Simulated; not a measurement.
## AlIr under changes of volume

One of the cells (13.427 Å³/atom); the others are scaled copies at fixed shape and fractional positions:

```
Ir Al
1.0
     2.99455    0.00000    0.00000
     0.00000    2.99455    0.00000
     0.00000    0.00000    2.99455
Ir Al
1 1
Direct
  0.50000 0.50000 0.50000
  0.00000 0.00000 0.00000
```

The cell comes from a database or a generator and needn't be the stable form of this composition.

| Quantity | Value |
| --- | --- |
| Program | unnamed code |
| Functional | PBEsol |
| Potentials or basis | built-in PAW |
| Cutoff | 420 eV (not typed: the program's choice for these potentials) |
| k mesh | 9 × 9 × 9 |
| Occupations | fermi-dirac, width 0.05 eV |
| Spin | spin-orbit coupling, no magnetisation |

| volume (Å³/atom) | energy over the lowest point (meV/atom) | pressure (GPa) |
| --- | --- | --- |
| 12.621 | 32.94 | 15.6 |
| 12.890 | 12.32 | 9.3 |
| 13.158 | 1.69 | 3.6 |
| 13.427 | 0.00 | -1.4 |
| 13.695 | 6.28 | -5.9 |
| 13.964 | 19.68 | -9.9 |
| 14.232 | ? | ? |

Question: What does the run at 14.232 Å³/atom give?

Answer: Energy over the lowest point 39.44 meV/atom; pressure -13.5 GPa.

Worked out: A Birch-Murnaghan fit of order 3 (a polynomial in V^(-2/3)) to the other rows has its minimum at 13.35 Å³/atom with B0 = V·E''(V) = 244 GPa and B' = 4.6. It gives 39.41 meV/atom at 14.232 Å³/atom, against the run's 39.44, and -dE/dV = -13.5 GPa, against -13.5.

Energies are extrapolated to zero smearing.

Caveats: the PAW data sets come from PBE, with cores solved anew for the run's functional, which leaves a small shift of forces and pressure.

Time and hardware: 7 timed runs behind this (PBEsol single point with spin-orbit coupling; inputs of 2 atoms) needed 2 to 3.6 s of wall time each (median 2.5 s), on 2 threads of Intel Xeon at 2.7 GHz. Launch command: `dft run input.yaml --threads 2 --pin off --max-ram 5632MiB --backend cpu --events-out ev --progress --plain --runs-dir out`. The hosts were shared with other jobs. The program was a development build.
